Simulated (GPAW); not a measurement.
Zn2SeS:

```
CELL_PARAMETERS angstrom
3.90929 0.00000 0.00000
0.00000 3.90929 0.00000
0.00000 0.00000 5.52212
ATOMIC_POSITIONS crystal
Se 0.00000 0.00000 0.50000
Zn 0.00000 0.50000 0.23694
Zn 0.50000 0.00000 0.76306
S 0.50000 0.50000 0.00000
```

The cell comes from a database or a generator and needn't be the stable form of this composition.

Base run:

| Quantity | Value |
| --- | --- |
| Program | GPAW 26.7.0 |
| Functional | LDA |
| Potentials or basis | the program's PAW data sets (release 1.2.1) made for this functional |
| Cutoff | 600 eV |
| Basis | pw |
| k mesh | 6 × 6 × 4 |
| Occupations | fermi-dirac, width 0.05 eV |
| Spin | no spin polarisation |

Its results: band gap on the k mesh 1.37 eV, direct; pressure -3.9 GPa.

Question: The run is repeated on the same cell with these changes: functional from LDA to PBEsol; potentials or basis from the program's PAW data sets (release 1.2.1) made for this functional to PAW data sets generated in the run's folder for this functional. What comes out?

Answer: Band gap on the k mesh 1.49 eV, direct; pressure -1.2 GPa.

Wall times with 4 atoms in the input: LDA band structure, 3.8 min; PBEsol band structure, 3.9 min. They ran on one thread of Intel Xeon Platinum 8259CL (Skylake/Cascade Lake). The times give a sense of scale, and aren't a controlled comparison. The hosts were shared with other jobs.
